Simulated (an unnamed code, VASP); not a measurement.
**Sb: VASP beside the unnamed code**

File INCAR:

```
SYSTEM = Sb
  PREC = Accurate
  ENCUT = 600
  EDIFF = 1E-6
  ISMEAR = 0
  SIGMA = 0.1
  LREAL = .FALSE.
  LASPH = .TRUE.
  NELM = 60
  ALGO = Normal
  ISIF = 3
  LWAVE = .FALSE.
  LCHARG = .FALSE.
  GGA = PS
  IBRION = 2
  NSW = 80
  EDIFFG = -0.05
```

The input KPOINTS:

```
Automatic mesh
0
G
  8 8 8
  0 0 0
```

POSCAR

```
Sb
1.0
    0.0000000000      2.2033871506      2.2033871506
    2.2033871506      0.0000000000      2.2033871506
    2.2033871506      2.2033871506      0.0000000000
Sb
1
Direct
    0.0000000000      0.0000000000      0.0000000000
```

Input for the unnamed code:

```yaml
crystal:
  lattice:
    - [0.0, 2.2033871506, 2.2033871506]
    - [2.2033871506, 0.0, 2.2033871506]
    - [2.2033871506, 2.2033871506, 0.0]
  atoms:
    - { symbol: Sb, position: [0.0, 0.0, 0.0] }
basis:
  ecutwfc: 420
kpoints:
  mp_grid: { grid: [8, 8, 8] }
hamiltonian:
  xc: pbesol
scf:
  occupations: { method: gaussian, width: 0.1 }
output:
  forces: true
  stress: true
  eigenvalues: true
relax:
  adjacent_minimum: "off"
  f_tol: 0.05
  max_steps: 60
  cell: { stress_tol: 0.5 }
```

Alike in both runs: task relaxation of cell and atoms; functional PBEsol; k mesh 8 × 8 × 8; occupations gaussian, width 0.1 eV; no spin polarisation.

|  | VASP | unnamed code |
| --- | --- | --- |
| version | VASP 6.6.1 | unnamed code |
| potentials or method | VASP PAW PBE potentials, release 64 (Sb) | scalar-relativistic, plane waves, PAW |
| plane-wave cutoff (eV) | 600 | 420 |
| valence electrons in the cell | 5 | 15 |

```csv
,VASP,unnamed code,unnamed code less VASP
"gap on the k mesh at the Fermi level, each at its own relaxed structure (eV)",none,none,-
relaxed volume (Å³/atom),26.53,26.40,-0.127
relaxed cell length with the largest relative difference (Å),3.348,3.342,-0.0054
energy change over the relaxation (meV/atom),-294,-291,+3.0
```

A gap of «none» marks a metal or a gap that the smearing closes. The two sets of potentials don't hold the same shells in valence.

Caveats: the volume moved by over 15 % (VASP); the PAW data sets were made with another functional, which shifts forces and pressure a little (VASP). Spin-orbit coupling is left out, which matters for the levels of Sb.

Cost of the runs:

- unnamed code: 3.7 s of wall time on 1 thread of an Arm Neoverse V1, started by `dft run input.yaml --threads 1 --pin off --max-ram 2560MiB --backend cpu --events-out ev --progress --plain --runs-dir out`.

Each run was timed once on a host shared with other jobs, which can slow it. The unnamed code's time covers its whole relaxation, of 5 steps. The unnamed code was a development build. These times show the scale of the cost.
